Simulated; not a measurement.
Nb₃Si, DFT, LDA, PAW with the program's default frozen-core files, scalar-relativistic, run on 1 thread of Arm Neoverse V2 on a shared host.

The geometry is COD entry 1538028, unchecked; take it as a test cell. The listed cell was then made from it by scaling, straining or moving an atom.

Command: `dft run input.yaml --threads 1 --pin off --max-ram 4096MiB --backend cpu --events-out ev --progress --plain --runs-dir out`

```yaml
crystal:
  lattice:
    - [4.1629659815, 0.0, 0.0]
    - [0.0, 4.1629659815, 0.0]
    - [0.0, 0.0, 4.1629659815]
  atoms:
    - { symbol: Nb, position: [0.0, 0.5, 0.5] }
    - { symbol: Nb, position: [0.5, 0.0, 0.5] }
    - { symbol: Nb, position: [0.5, 0.5, 0.0] }
    - { symbol: Si, position: [0.0, 0.0, 0.0] }
kpoints:
  mp_grid: { grid: [8, 8, 8] }
scf:
  occupations: { method: fermi_dirac, width: 0.05 }
hamiltonian:
  xc: lda
  pseudopotentials: { kind: paw }
output:
  forces: true
  stress: true
  eigenvalues: true
  efg: { contact_densities: true }
```

(1) How large is the problem that the program sets up?

(2) Estimate the wall time and the peak memory.

(3) And the same cell and mesh by crystal-made all-electron datasets, asked for forces, stress, eigenvalues, efg, on the same hardware?

Answers

(1) 35 irreducible k-points, 1365 plane waves at Γ, 26 bands.

(2) 4.2 s of wall time for 6 SCF iterations, with a peak of 0.38 GiB. Times on shared machines scatter by tens of per cent.

(3) 12 s, peak memory 0.51 GiB.
